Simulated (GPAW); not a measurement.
The system is AlCu3.

```
Cu Al
1.0
     3.63738    0.00000    0.00000
     0.00000    3.63738    0.00000
     0.00000    0.00000    3.63738
Cu Al
3 1
Direct
  0.00000 0.50000 0.50000
  0.50000 0.00000 0.50000
  0.50000 0.50000 0.00000
  0.00000 0.00000 0.00000
```

The cell comes from a database or a generator and needn't be the stable form of this composition.

```yaml
Program: GPAW 26.7.0
Task: relaxation of cell and atoms
Functional: PBEsol
Dispersion: D3(BJ)+ATM
Potentials_or_basis: PAW data sets generated in the run's folder for this functional
Cutoff: 600 eV
Basis: pw
k_mesh: 7 × 7 × 7
Occupations: fermi-dirac, width 0.05 eV
Spin: no spin polarisation
```

At the start: pressure -4.2 GPa; volume 12.03 Å³/atom.

**Question.** How do energy, volume and symmetry change on relaxing?

**Answer.** Over 3 steps the energy falls by 4.0 meV/atom and the volume is 11.70 Å³/atom (-2.8 %); space group Pm-3m (No. 221, to 0.05 Å).

The path:
```tsv
step	energy change (eV)	largest force (eV/Å)	pressure (GPa)	volume (Å³)
1	0.0000	0.0000	-4.23	48.12
2	-0.0038	0.0000	-3.73	47.96
3	-0.0162	0.0000	0.13	46.79
```

Final structure:
```
Cu Al
1.0
     3.60349    0.00000    0.00000
     0.00000    3.60349    0.00000
     0.00000    0.00000    3.60349
Cu Al
3 1
Direct
  0.00000 0.50000 0.50000
  0.50000 0.00000 0.50000
  0.50000 0.50000 0.00000
  0.00000 0.00000 0.00000
```

Caveat: with this Cu data set, volumes or pressures lay over 1.5 % or 2 GPa off other programs in two to four cells of ten; the real-space grid changes only in steps as the cell moves; pairwise dispersion overbinds metals, which lowers pressure and volume.

Run time: the GPAW run behind this (4 atoms in its input) needed 84 s on one thread of Arm Neoverse V1. The host was shared with other jobs, which can slow a run.
